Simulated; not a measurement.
LaTe:

```
La Te
1.0
     0.00000    3.21800    3.21800
     3.21800    0.00000    3.21800
     3.21800    3.21800    0.00000
La Te
1 1
Direct
  0.00000 0.00000 0.00000
  0.50000 0.50000 0.50000
```

Base run:

| Property | Result |
| --- | --- |
| Program | unnamed code |
| Functional | r2SCAN |
| Potentials or basis | built-in PAW |
| Cutoff | 500 eV (not typed: the program's choice for these potentials) |
| k mesh | 7 × 7 × 7 |
| Occupations | fermi-dirac, width 0.05 eV |
| Spin | no spin polarisation |

Its results: band gap on the k mesh none (metal or under the smearing width); pressure 1.7 GPa.

Q: After a change of settings the same cell gave: band gap on the k mesh none (metal or under the smearing width); pressure 5.0 GPa. Which change was it?
A. functional from r2SCAN to RPBE; cutoff from 500 eV (not typed: the program's choice for these potentials) to 420 eV (not typed: the program's choice for these potentials); occupations from fermi-dirac, width 0.05 eV to gaussian, width 0.1 eV
B. functional from r2SCAN to BLYP; cutoff from 500 eV (not typed: the program's choice for these potentials) to 420 eV (not typed: the program's choice for these potentials)
C. functional from r2SCAN to revPBE; cutoff from 500 eV (not typed: the program's choice for these potentials) to 420 eV (not typed: the program's choice for these potentials)
D. k mesh from 7 × 7 × 7 to 5 × 5 × 5; spin from no spin polarisation to spin-orbit coupling, no magnetisation; potential files from those of the base run to others of the same set

A: B.

Caveats: spin-orbit coupling is left out, which moves the levels of the heavy elements; the PAW data sets come from PBE, with cores solved anew for the run's functional, which leaves a small shift of forces and pressure; the magnetic or orbital state may not be the lowest (some runs).

Runs at the PBE level aren't shown here.

Wall times with 2 atoms in the input: RPBE single point (2 runs), 1.1 to 1.4 s each; RPBE band structure, 2.2 s; BLYP band structure, 2.2 s; revPBE band structure, 2.2 s; r2SCAN band structure, 7 s; r2SCAN band structure with spin-orbit coupling, 74 s. They ran on 2 threads of Arm Neoverse V1 or Arm Neoverse V2. Launch command: `dft run input.yaml --threads 2 --pin off --max-ram 5632MiB --backend cpu --events-out ev --progress --plain --runs-dir out`. This isn't a like-for-like benchmark. The hosts were shared, so the times are rough. The program was a development build.
